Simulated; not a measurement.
Input and command of a calculation (plane waves; scalar-relativistic PAW potentials unless the input names others):

```yaml
crystal:
  lattice:
    - [2.7937192601, 0.0, 0.0]
    - [0.0, 3.9509156671, 0.0]
    - [0.0, 0.0, 24.8772891678]
  atoms:
    - { symbol: Al, position: [0.0, 0.5, 0.2969125505] }
    - { symbol: Co, position: [0.5, 0.0, 0.305171472] }
    - { symbol: Al, position: [0.0, 0.0, 0.3807925413] }
    - { symbol: Co, position: [0.5, 0.5, 0.3814152953] }
    - { symbol: Al, position: [0.0, 0.5, 0.4599367925] }
    - { symbol: Co, position: [0.5, 0.0, 0.4605746989] }
    - { symbol: Al, position: [0.0, 0.0, 0.540063197] }
    - { symbol: Co, position: [0.5, 0.5, 0.5394252911] }
    - { symbol: Al, position: [0.0, 0.5, 0.6192074967] }
    - { symbol: Co, position: [0.5, 0.0, 0.6185846715] }
    - { symbol: Al, position: [0.0, 0.0, 0.7030874103] }
    - { symbol: Co, position: [0.5, 0.5, 0.694828583] }
basis:
  ecutwfc: 420
kpoints:
  mp_grid: { grid: [12, 9, 1] }
hamiltonian:
  xc: lda
scf:
  occupations: { method: gaussian, width: 0.1 }
  max_iter: 1
output:
  forces: true
  eigenvalues: true
efield:
  axis: 3
  dipole_correction: true
  ramp_width: 0.04
```

```bash
dft run input.yaml --threads 4 --pin off --max-ram 8192MiB --backend cpu --events-out ev --progress --plain --runs-dir out
```

Abridged log:
```
Basis set: ecut = 420 eV, 5383 PW (Γ)
Bands: 72, of which v1, the nominal top of the filled ones, is band 60 counted from 1 (59 counted from 0)
Symmetry: 4 space group operations
k-points: 35 of 108
SCF iter   1: F=—  HF=-33458.567558 eV  |F-HF|=—  |Δ(HF+E_count)|=         —  Δρ=1.56e-2  dr2=6.91e-1  ethr=1.77e-3  p= 0.000 e·Å  D=-9.60e-8 V/Å  ΔV_dip=0.00 eV  dr2_dipole=2.36e-14  V_vac-E_F(+/−)=5.07/5.07 eV  ⟨swp⟩=10.6  Hψ=30424  notcnv=0
efield: sawtooth ramp at fractional position 0.9800 (placed from the atoms, in the widest stretch of the axis that holds none; the zero of the levels goes with the place), width 0.0400; the density the first Hamiltonian is built on has a dipole p =  0.000 e·Å; the dipole correction subtracts the counter field D = -9.60e-8 V/Å, which shifts the + side's vacuum level by +0.00 eV against the − side's; the planar-averaged density in the ramp window peaks in size at 2.3e-5 e/Å³
WARN: efield: at this solve's end the planar-averaged density reaches -1.79e-5 e/Å³ inside the ramp window [0.9398, 0.0602] (bound 1e-5 e/Å³); by the running means of the window's planes the mean density over a ramp is at most 1.08e-5 e/Å³, which is held to the bound (the quickstart, § The vacuum guard, A window that rings); the window's nearer edge stands 5.89 Å from this solve's nearest atom along the axis. Its work functions, free energy, forces, stress, dipole, levels and responses can be off, and this figure does not tell by how much. A short vacuum, a low `basis.ecutwfc` or `basis.ecutrh ...
```

Task: What is wrong with this input?

Result: The fault is too few SCF iterations (scf.max_iter: not typed → 1, the first being the value of the sound run). Setting it back cures it. The log, from which this was withheld above, says: «Error: did not converge after 1 iterations: dr2 = 6.91e-1 (threshold 1.00e-7), under the density mixer `msr1`, which `scf.mixing.algorithm: auto` chose by the deck's other keys (type `scf.mixing.algorithm: msr1` to keep it); raise `scf.max_iter`, which need not help a stalled SCF, or adjust the mixing (`scf.mixing`) or, under a smearing, its width (`scf.occupations.width` …» The run stopped without converging. A reference run on usual settings, whose relaxation ended at this geometry, converged, and the end of its own relaxation has largest force 0.001 eV/Å, no gap on the mesh.

It took 17 s on 4 threads of Intel(R) Xeon(R) Processor @ 2.50GHz (Skylake/Cascade Lake), on a shared host, peak memory 0.9 GiB.